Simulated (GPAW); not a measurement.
TiMo in GPAW: convergence with k mesh

The system is TiMo.

```xyz
2
Lattice="1.5936 -2.3604 0.0000 1.5936 2.3604 0.0000 0.0000 0.0000 4.2507" Properties=species:S:1:pos:R:3 pbc="T T T"
Mo    0.0000    0.0000    0.0000
Ti    1.5936    0.0000    2.1254
```

The cell comes from a database or a generator and needn't be the stable form of this composition.

- Program: GPAW 26.7.0
- Task: convergence study
- Functional: PBE
- Potentials or basis: GPAW PAW data sets (gpaw-data 1.2.1)
- Cutoff: 600 eV
- Basis: pw
- k mesh: 2 × 2 × 2
- Occupations: fermi-dirac, width 0.05 eV
- Spin: no spin polarisation

These are the settings of the first run; the series varies k mesh, with any setting tied to it.

Hardware: 1 thread of Arm Neoverse N1, with other jobs on the host.

```tsv
k mesh	energy less the tightest run, at zero smearing (meV/atom)	pressure (GPa)	SCF cycles	CPU time (s)	peak memory (GiB)
2 × 2 × 2	-89.29	-9.19	14	11	0.15
3 × 3 × 2	75.30	1.27	11	11	0.15
4 × 4 × 3	-33.29	-0.31	11	17	0.15
5 × 5 × 3	-7.21	-1.65	11	22	0.15
6 × 6 × 4	5.39	-0.44	11	42	0.16
8 × 8 × 5	-1.33	-0.76	11	62	0.18
9 × 9 × 6	0.46	-0.65	11	100	0.2
11 × 11 × 7	1.65	-0.45	11	150	0.23
13 × 13 × 8	0.00	-0.47	11	240	0.3
```

Against the tightest run, the pressure stays within 0.1 GPa from 11 × 11 × 7 on. Not settled before the last step: the energy (to 1 meV/atom). Meshes of other sizes hit other points, so gaps and Fermi surfaces needn't settle smoothly. The tightest run that finished is the yardstick and may itself not be fully converged.
